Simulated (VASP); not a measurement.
Write the native input for VASP 6.6.1 that does the following.

* Task: electric field gradients
* Functional: PBE
* Potentials or basis: VASP PAW PBE potentials, release 64 (Cu, Pd)
* Cutoff: 520 eV
* k mesh: 9 × 9 × 9
* Occupations: fermi-dirac, width 0.08 eV
* Spin: no spin polarisation
* Dipole correction: no
* Further INCAR settings: ALGO = Fast; EDIFF = 1e-08; NBANDS = 30

The structure of Cu3Pd lies in POSCAR:

```
Cu3Pd
1.0
    3.6970000000      0.0000000000      0.0000000000
    0.0000000000      3.6970000000      0.0000000000
    0.0000000000      0.0000000000      3.6590000000
Cu Pd
3 1
Direct
    0.0000000000      0.5000000000      0.5000000000
    0.5000000000      0.0000000000      0.5000000000
    0.5000000000      0.5000000000      0.0000000000
    0.0000000000      0.0000000000      0.0000000000
```

The input as run:

INCAR

```
SYSTEM = Cu3Pd
PREC = Accurate
ENCUT = 520
EDIFF = 1E-8
ISMEAR = -1
SIGMA = 0.08
LREAL = .FALSE.
LASPH = .TRUE.
NELM = 100
ALGO = Fast
ISIF = 2
LWAVE = .FALSE.
LCHARG = .FALSE.
GGA = PE
LEFG = .TRUE.
NBANDS = 30
```

KPOINTS

```
regular mesh
0
G
  9 9 9
  0 0 0
```

Potentials or basis: VASP PAW PBE potentials, release 64 (Cu, Pd).

Run with:

```console
$ cat potpaw_PBE.64/Cu/POTCAR potpaw_PBE.64/Pd/POTCAR > POTCAR
$ mpirun -np 1 vasp_std > vasp.out
```

Results of the run:

The pressure is 5.1 GPa and the band gap on the k mesh is none (metal or under the smearing width).

It took 92 s on 1 thread of Intel(R) Xeon(R) Platinum 8559C (Emerald Rapids) (shared host), peak memory 0.22 GiB.
